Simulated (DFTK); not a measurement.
InRh under changes of volume

One of the cells (16.323 Å³/atom); the others are scaled copies at fixed shape and fractional positions:

```xyz
2
Lattice="3.1960 0.0000 0.0000 0.0000 3.1960 0.0000 0.0000 0.0000 3.1960" Properties=species:S:1:pos:R:3 pbc="T T T"
In    1.5980    1.5980    1.5980
Rh    0.0000    0.0000    0.0000
```

| Item | Value |
| --- | --- |
| Program | DFTK 0.8.2 |
| Functional | PBEsol |
| Potentials or basis | dojo.nc.sr.pbesol.v0_4_1.standard.upf (PBEsol) |
| Cutoff | 1197 eV |
| k mesh | 8 × 8 × 8 |
| Occupations | fermi-dirac, width 0.05 eV |
| Spin | no spin polarisation |

```tsv
volume (Å³/atom)	energy over the lowest point (meV/atom)	pressure (GPa)
15.343	31.88	11.7
15.670	12.68	7.1
15.996	2.39	3.0
16.323	0.00	-0.6
16.649	4.59	-3.9
16.976	?	?
17.302	31.54	-9.2
```

What does the run at 16.976 Å³/atom give?

Energy over the lowest point 15.35 meV/atom; pressure -6.7 GPa.

Worked out: A Birch-Murnaghan fit of order 3 (a polynomial in V^(-2/3)) to the other rows has its minimum at 16.27 Å³/atom with B0 = V·E''(V) = 174 GPa and B' = 5.1. It gives 15.35 meV/atom at 16.976 Å³/atom, against the run's 15.35, and -dE/dV = -6.7 GPa, against -6.7.

Energies are extrapolated to zero smearing.

Cost: 7 timed runs behind this (PBEsol single point; inputs of 2 atoms) needed 54 to 59 s of wall time each (median 58 s), on one thread of Intel Xeon Platinum 8488C (Sapphire Rapids). Launch command: `julia --threads=1 run.jl`. The hosts were shared, so the times are rough.
